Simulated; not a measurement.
The cell is COD entry 7209304, as deposited and not checked against the literature; nothing was relaxed.

An input for BaAgAs: DFT, PBE, all-electron LAPW, scalar-relativistic.

```yaml
crystal:
  lattice:
    - [4.6130020838, 0.0, 0.0]
    - [-2.3065010419, 3.9949769923, 0.0]
    - [0.0, 0.0, 8.896]
  atoms:
    - { symbol: Ba, position: [0.0, 0.0, 0.0] }
    - { symbol: Ba, position: [0.0, 0.0, 0.5] }
    - { symbol: Ag, position: [0.3333333333, 0.6666666667, 0.75] }
    - { symbol: Ag, position: [0.6666666667, 0.3333333333, 0.25] }
    - { symbol: As, position: [0.3333333333, 0.6666666667, 0.25] }
    - { symbol: As, position: [0.6666666667, 0.3333333333, 0.75] }
kpoints:
  mp_grid: { grid: [8, 8, 4] }
  band_path:
    path:
      - [0.0, 0.0, 0.0]
      - [0.5, 0.0, 0.0]
      - [0.3333333333, 0.3333333333, 0.0]
      - [0.0, 0.0, 0.0]
      - [0.0, 0.0, 0.5]
      - [0.5, 0.0, 0.5]
      - [0.3333333333, 0.3333333333, 0.5]
      - [0.0, 0.0, 0.5]
      - [0.5, 0.0, 0.5]
    npoints: 8
scf:
  occupations: { method: fermi_dirac, width: 0.03 }
hamiltonian:
  xc: pbe
  pseudopotentials: { kind: all_electron, lapw: { basis_error: 0.0005 } }
output:
  forces: true
  stress: true
  eigenvalues: true
  fatbands: true
  populations: true
  dos: { projected: true, de: 0.2, e_range: [-14, 8] }
```

Set-up and iterations as logged by the program (the results part is left out, to be predicted):

```
Ba: projections on atomic orbitals take those of the free atom 1s2 2s2 2p6 3s2 3p6 3d10 4s2 4p6 4d10 5s2 5p6 6s2, of charge +0.00 (hamiltonian.pseudopotentials.projection_atoms)
Ag: projections on atomic orbitals take those of the free atom 1s2 2s2 2p6 3s2 3p6 3d10 4s2 4p6 4d10 5s1, of charge +0.00 (hamiltonian.pseudopotentials.projection_atoms)
As: projections on atomic orbitals take those of the free atom 1s2 2s2 2p6 3s2 3p6 3d10 4s2 4p3, of charge +0.00 (hamiltonian.pseudopotentials.projection_atoms)
LAPW: plane waves up to 8.736 Å⁻¹, error target 5.0e-4 eV per atom; small_component_spin mean_spin; As in spheres of 1.292 Å, 23 of its electrons in bands, Dirac shells []; Ag in spheres of 1.371 Å, 29 of its electrons in bands, Dirac shells []; Ba in spheres of 1.371 Å, 28 of its electrons in bands, Dirac shells []
Engine: dft
Pseudopotentials: kind: all_electron
Pseudopotential: Ba, LAPW, valence charge 28, Koelling and Harmon's equation, gaussian nucleus
Pseudopotential: Ag, LAPW, valence charge 29, Koelling and Harmon's equation, gaussian nucleus
Pseudopotential: As, LAPW, valence charge 23, Koelling and Harmon's equation, gaussian nucleus
Functional definition: PBE
  parameter kappa = 0.804
  parameter beta = 0.06672455060314922
  exchange = pbe_x(kappa = kappa, mu = beta*pi^2/3)
  correlation = pbe_c(beta = beta)
Crystal: 6 atoms, lattice volume = 163.943 Å³
Basis set: ecut = 290.74404725076863 eV, 1813 PW (Γ), exchange–correlation at level 2
Bands: 96, of which v1, the nominal top of the filled ones, is band 80 counted from 1 (79 counted from 0)
Symmetry: 24 space group operations
Space group: P63/mmc (ITA 194), of the structure as read, at distance tolerance 5.5e-5 Å
k-points: 30 of 256
Non-local potential: Ba, projectors of the file, none
Non-local potential: Ag, projectors of the file, none
Non-local potential: As, projectors of the file, none
Initial density: superposition of atomic densities (chi_scale 0.1, normalization cell, long waves kept (reshape's long-wave potential 0.00 eV rms))
Initial wavefunctions: plane waves of lowest kinetic energy (no species holds an atomic orbital)
Functional: x = pbe(κ = 0.804, μ = 0.2195149727645171), c = pbe(β = 0.06672455060314922)
iter 1 solved again at ethr=1.79e-3 eV; its pass at ethr=1.00e-1 eV (dr2=2.87e0 eV) is discarded
SCF iter   1: F=—  HF=-855111.507331 eV  |F-HF|=—  |Δ(HF+E_count)|=         —  Δρ=2.76e-2  dr2=2.87e0  ethr=1.79e-3  ⟨swp⟩=2.0  Hψ=17996  notcnv=0
SCF iter   2: F=—  HF=-855110.487758 eV  |F-HF|=—  |Δ(HF+E_count)|=    1.02e0  Δρ=1.09e-2  dr2=4.94e-1  ethr=1.79e-3  ⟨swp⟩=3.1  Hψ=9090  notcnv=0  defer=1
SCF iter   3: F=—  HF=-855109.915691 eV  |F-HF|=—  |Δ(HF+E_count)|=   5.72e-1  Δρ=9.00e-3  dr2=3.43e-1  ethr=3.09e-4  ⟨swp⟩=2.7  Hψ=9048  notcnv=0
iter 4 solved again at ethr=1.67e-5 eV; its pass at ethr=2.14e-4 eV (dr2=2.68e-2 eV) is discarded
SCF iter   4: F=—  HF=-855109.864848 eV  |F-HF|=—  |Δ(HF+E_count)|=         —  Δρ=2.85e-3  dr2=2.67e-2  ethr=1.67e-5  ⟨swp⟩=2.0  Hψ=14511  notcnv=0
the basis was enlarged: its passes take 671.3 KiB over the memory plan, 2 of 2 planned eigensolver slots
SCF iter   5: F=—  HF=-855109.869064 eV  |F-HF|=—  |Δ(HF+E_count)|=   4.22e-3  Δρ=6.25e-4  dr2=8.81e-4  ethr=1.67e-5  ⟨swp⟩=3.0  Hψ=9103  notcnv=0
SCF iter   6: F=—  HF=-855109.869304 eV  |F-HF|=—  |Δ(HF+E_count)|=   2.40e-4  Δρ=3.71e-4  dr2=3.29e-4  ethr=5.50e-7  ⟨swp⟩=3.0  Hψ=8704  notcnv=0
SCF iter   7: F=—  HF=-855109.869357 eV  |F-HF|=—  |Δ(HF+E_count)|=   5.30e-5  Δρ=1.71e-4  dr2=7.19e-5  ethr=2.06e-7  ⟨swp⟩=3.0  Hψ=8666  notcnv=0
SCF iter   8: F=—  HF=-855109.869413 eV  |F-HF|=—  |Δ(HF+E_count)|=   5.62e-5  Δρ=4.23e-5  dr2=5.05e-6  ethr=4.49e-8  ⟨swp⟩=3.0  Hψ=8914  notcnv=0
SCF iter   9: F=—  HF=-855109.869413 eV  |F-HF|=—  |Δ(HF+E_count)|=   4.12e-8  Δρ=1.34e-5  dr2=4.13e-7  ethr=3.16e-9  ⟨swp⟩=3.0  Hψ=8833  notcnv=0
SCF iter  10: F=-855109.869413 eV  HF=-855109.869413 eV  |F-HF|=5.63e-8  |Δ(HF+E_count)|=   2.83e-7  Δρ=3.61e-6  dr2=3.94e-8  ethr=2.58e-10  ⟨swp⟩=3.0  Hψ=8950  notcnv=0
```

(1) What pressure will this run report?

(2) Is there a band gap?

Results:

(1) 1.73 GPa (positive in compression).

(2) None at this level of theory (metallic, semimetallic, or a small gap that the functional closes).

Timing: the run behind this (6 atoms in its input) took 3.2 min of wall time on 2 threads (processor not recorded). The program was a development build.
